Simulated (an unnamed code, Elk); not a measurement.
# Core levels of MnB₂

```yaml
crystal:
  lattice:
    - [3.00500, 0.00000, 0.00000]
    - [-1.50250, 2.60241, 0.00000]
    - [0.00000, 0.00000, 3.03800]
  atoms:
    - { symbol: Mn, position: [0.00000, 0.00000, 0.00000] }
    - { symbol: B, position: [0.33333, 0.66667, 0.50000] }
    - { symbol: B, position: [0.66667, 0.33333, 0.50000] }
```

Atoms are numbered in the order listed.

The cell comes from COD entry 1510756, which wasn't checked; take it as a given geometry.

Runs of this kind can end on a higher state of the open shell or of the magnetic order, so this needn't be the ground state of the method.

Level of theory: DFT, PBE, all-electron APW+lo, Dirac cores, scalar-relativistic bands in Elk 11.2.3 with local patches.

The runs use a Γ-centred 11×11×9 k mesh, Fermi–Dirac smearing of 0.0272 eV, R·Kmax = 8 on the mean sphere radius, lmax = 10, spin-polarised from start moments Mn1 up, ending with a cell moment of 1.90 μB; the unnamed code's LAPW agrees with Elk's plain run of this crystal in finding no gap and within 0.2 μB a magnetic atom in the moment (where the two part, Elk's levels and gaps are left out).

Levels are Kohn–Sham eigenvalues in eV below the Fermi level. Cores are solved by the Dirac equation on point nuclei, without Breit or QED terms; the bands are scalar-relativistic. These are initial-state values: measured binding energies are usually larger (except deep s levels of the heaviest atoms), while splittings and shifts carry over better.

Mn1 (sphere radius 1.99 bohr, 22.98 e inside): 1s 6422.2, 2s 737.53, 2p1/2 630.77, 2p3/2 620.34
B2 (sphere radius 1.49 bohr, 3.34 e inside): 1s 173.82

Wall times with 3 atoms in the input: unnamed code, 71 s on one thread of Arm Neoverse V2. The times give a sense of scale. Some hosts were shared with other jobs. The unnamed code was a development build.
